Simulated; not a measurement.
Structure: an 8-atom cell of GeP3 started from a crystallographic database, at its r2SCAN+rVV10 minimum. The symmetry is R-3m (No. 166, trigonal); a = 7.123 Å, c = 9.131 Å in the conventional setting, 16.72 Å³ an atom. Ge has 6 P at 2.49–2.67 Å; P has 2 P at 2.25 Å and 2 Ge at 2.49–2.67 Å.

```
Ge P
1.0
     3.56149    2.05623    3.04376
    -3.56149    2.05623    3.04376
     0.00000   -4.11245    3.04376
Ge P
2 6
Cartesian
  0.0000 0.0000 2.3974
  0.0000 0.0000 6.7338
  1.8820 -1.0866 5.5198
  0.0000 2.1732 5.5198
  -1.8820 -1.0866 5.5198
  -1.8820 1.0866 3.6115
  1.8820 1.0866 3.6115
  0.0000 -2.1732 3.6115
```

The questions ask for values computed with a PAW code on this geometry. Calculated for a static, non-magnetic cell.

Given (6×6×6 mesh): PBE gives no gap: the lowest nominally empty band dips 2.26 eV below the top of the last filled one (its bottom at Γ, the top at T), so the cell is a metal or semimetal at this level.

Question: What does PBE+SOC give for the gap (6×6×6 mesh)?

Answer: With PBE+SOC the bands overlap by 2.24 eV (counted from 1, band 58 peaks at T and band 59 bottoms out at Γ): no gap.

Question: What does r2SCAN give for the gap (6×6×6 mesh)?

Answer: r2SCAN gives no gap: the lowest nominally empty band dips 2.52 eV below the top of the last filled one (its bottom at Γ, the top at T), so the cell is a metal or semimetal at this level.

Question: What do these levels agree on?

Answer: No level opens a gap, but no hybrid is among them, and semilocal functionals can close a real gap.

Only the levels marked +SOC include spin-orbit coupling.

Cost: 5 timed runs behind this (inputs of 8 atoms) took 6.6 to 40 s of wall time each (median 15 s), on 2 threads of AMD EPYC 7R13 (Zen 3), plus one NVIDIA H100 GPU for one of the runs. For example: PBE band structure, 6.6 s on 2 threads; r2SCAN single point, 8.9 s on 2 threads; r2SCAN+rVV10 relaxation, 40 s on 2 threads. This isn't a like-for-like benchmark. The hosts were shared with other jobs. The program was a development build.
